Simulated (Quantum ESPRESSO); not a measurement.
# BaO (Fm-3m) in Quantum ESPRESSO: further runs, part 2 of 2

Quantum ESPRESSO 7.5.

**4. Single point, PBE+D3(BJ), 19.97 Å³/atom**

File pw.in:

```
&CONTROL
  calculation = 'scf'
  prefix = 'pwscf'
  outdir = './tmp'
  pseudo_dir = './pseudo'
  tprnfor = .true.
  tstress = .true.
  disk_io = 'nowf'
/
&SYSTEM
  ibrav = 0
  nat = 2
  ntyp = 2
  ecutwfc = 84
  nbnd = 14
  occupations = 'smearing'
  smearing = 'fd'
  degauss = 0.00367493
  vdw_corr = 'grimme-d3'
  dftd3_version = 4
/
&ELECTRONS
  conv_thr = 4d-10
  electron_maxstep = 120
  mixing_beta = 0.5
/
ATOMIC_SPECIES
Ba   137.3270 Ba.upf
O     15.9990 O.upf
CELL_PARAMETERS angstrom
   0.0000000000    2.7128332818    2.7128332818
   2.7128332818    0.0000000000    2.7128332818
   2.7128332818    2.7128332818    0.0000000000
ATOMIC_POSITIONS crystal
Ba     0.0000000000    0.0000000000    0.0000000000
O      0.5000000000    0.5000000000    0.5000000000
K_POINTS automatic
8 8 8 0 0 0
```

Launch:

```
OMP_NUM_THREADS=1 pw.x -in pw.in > pw.out
```

Run time: 32 s. Hardware: 1 thread of Arm Neoverse V1, shared host; peak memory 0.09 GiB.

Results (log left out):

```
Free energy            : -1217.5519 eV
Pressure               : 5.8 GPa
Band gap on the k mesh : 1.78 eV, direct
```

Caveat: this release of the barium file is off; spin-orbit coupling is left out, which moves the levels of the heavy elements.

**5. Single point, PBE+D3(BJ), 20.38 Å³/atom**

pw.in: that of step 4 with these lines changed.

```diff
@@ -30,5 +30,5 @@
 CELL_PARAMETERS angstrom
-   0.0000000000    2.7128332818    2.7128332818
-   2.7128332818    0.0000000000    2.7128332818
-   2.7128332818    2.7128332818    0.0000000000
+   0.0000000000    2.7315430680    2.7315430680
+   2.7315430680    0.0000000000    2.7315430680
+   2.7315430680    2.7315430680    0.0000000000
 ATOMIC_POSITIONS crystal
```

Launch:

```
OMP_NUM_THREADS=1 pw.x -in pw.in > pw.out
```

It took 30 s on 1 thread of Arm Neoverse V1, shared host; peak memory 0.09 GiB.

Results (log left out):

```
Free energy            : -1217.5767 eV
Pressure               : 3.8 GPa
Band gap on the k mesh : 1.86 eV, direct
```

Caveat: this release of the barium file is off; spin-orbit coupling is left out, which moves the levels of the heavy elements.

**6. Single point, PBE+D3(BJ), 20.80 Å³/atom**

pw.in: that of step 5 with these lines changed.

```diff
@@ -30,5 +30,5 @@
 CELL_PARAMETERS angstrom
-   0.0000000000    2.7315430680    2.7315430680
-   2.7315430680    0.0000000000    2.7315430680
-   2.7315430680    2.7315430680    0.0000000000
+   0.0000000000    2.7500000000    2.7500000000
+   2.7500000000    0.0000000000    2.7500000000
+   2.7500000000    2.7500000000    0.0000000000
 ATOMIC_POSITIONS crystal
```

Potentials or basis: PseudoDojo 0.4.1 SR PBE standard.

Launch:

```
OMP_NUM_THREADS=1 pw.x -in pw.in > pw.out
```

Run time: 32 s. Hardware: 1 thread of Arm Neoverse V1, shared host; peak memory 0.09 GiB.

Results (log left out):

- Free energy: -1217.5921 eV
- Pressure: 2.1 GPa
- Band gap on the k mesh: 1.94 eV, direct

Caveat: this release of the barium file is off; spin-orbit coupling is left out, which moves the levels of the heavy elements.

**7. Single point, PBE+D3(BJ), 21.21 Å³/atom**

pw.in: that of step 6 with these lines changed.

```diff
@@ -30,5 +30,5 @@
 CELL_PARAMETERS angstrom
-   0.0000000000    2.7500000000    2.7500000000
-   2.7500000000    0.0000000000    2.7500000000
-   2.7500000000    2.7500000000    0.0000000000
+   0.0000000000    2.7682124513    2.7682124513
+   2.7682124513    0.0000000000    2.7682124513
+   2.7682124513    2.7682124513    0.0000000000
 ATOMIC_POSITIONS crystal
```

Launch:

```
OMP_NUM_THREADS=1 pw.x -in pw.in > pw.out
```

Run time: 30 s. Hardware: 1 thread of Arm Neoverse V1, shared host; peak memory 0.09 GiB.

It converged, with:

```yaml
Free_energy: -1217.5989 eV
Pressure: 0.5 GPa
Band_gap_on_the_k_mesh: 2.01 eV, direct
```

Caveat: this release of the barium file is off; spin-orbit coupling is left out, which moves the levels of the heavy elements.

**8. Single point, PBE+D3(BJ), 21.63 Å³/atom**

pw.in: that of step 7 with these lines changed.

```diff
@@ -30,5 +30,5 @@
 CELL_PARAMETERS angstrom
-   0.0000000000    2.7682124513    2.7682124513
-   2.7682124513    0.0000000000    2.7682124513
-   2.7682124513    2.7682124513    0.0000000000
+   0.0000000000    2.7861883605    2.7861883605
+   2.7861883605    0.0000000000    2.7861883605
+   2.7861883605    2.7861883605    0.0000000000
 ATOMIC_POSITIONS crystal
```

Launch:

```
OMP_NUM_THREADS=1 pw.x -in pw.in > pw.out
```

Run time: 31 s. Hardware: 1 thread of Arm Neoverse V1, shared host; peak memory 0.09 GiB.

It converged, with:

| Quantity | Value |
| --- | --- |
| Free energy | -1217.5982 eV |
| Pressure | -0.9 GPa |
| Band gap on the k mesh | 2.07 eV, direct |

Caveat: this release of the barium file is off; spin-orbit coupling is left out, which moves the levels of the heavy elements.

**9. Single point, PBE+D3(BJ), 22.04 Å³/atom**

pw.in: that of step 8 with these lines changed.

```diff
@@ -30,5 +30,5 @@
 CELL_PARAMETERS angstrom
-   0.0000000000    2.7861883605    2.7861883605
-   2.7861883605    0.0000000000    2.7861883605
-   2.7861883605    2.7861883605    0.0000000000
+   0.0000000000    2.8039352617    2.8039352617
+   2.8039352617    0.0000000000    2.8039352617
+   2.8039352617    2.8039352617    0.0000000000
 ATOMIC_POSITIONS crystal
```

Potentials or basis: PseudoDojo 0.4.1 SR PBE standard.

Launch:

```
OMP_NUM_THREADS=1 pw.x -in pw.in > pw.out
```

Run time: 31 s. Hardware: 1 thread of Arm Neoverse V1, shared host; peak memory 0.09 GiB.

The run converged. Its results:

* Free energy: -1217.5905 eV
* Pressure: -2.1 GPa
* Band gap on the k mesh: 2.13 eV, direct

Caveat: this release of the barium file is off; spin-orbit coupling is left out, which moves the levels of the heavy elements.

**10. Equation of state, PBE+D3(BJ)**

Potentials or basis: PseudoDojo 0.4.1 SR PBE standard.

This step only gathers the single runs of the series.

Results:

```
Equilibrium volume                      : 21.37 Å³/atom
Bulk modulus                            : 72 GPa
Pressure derivative of the bulk modulus : 4.6
```

Energy against volume, from the lowest point:
| volume (Å³/atom) | energy (meV/atom) |
| --- | --- |
| 19.549 | 41.31 |
| 19.965 | 23.55 |
| 20.381 | 11.11 |
| 20.797 | 3.42 |
| 21.213 | 0.00 |
| 21.629 | 0.40 |
| 22.045 | 4.22 |

Caveat: this release of the barium file is off. Zero-point motion and thermal expansion aren't in these numbers.
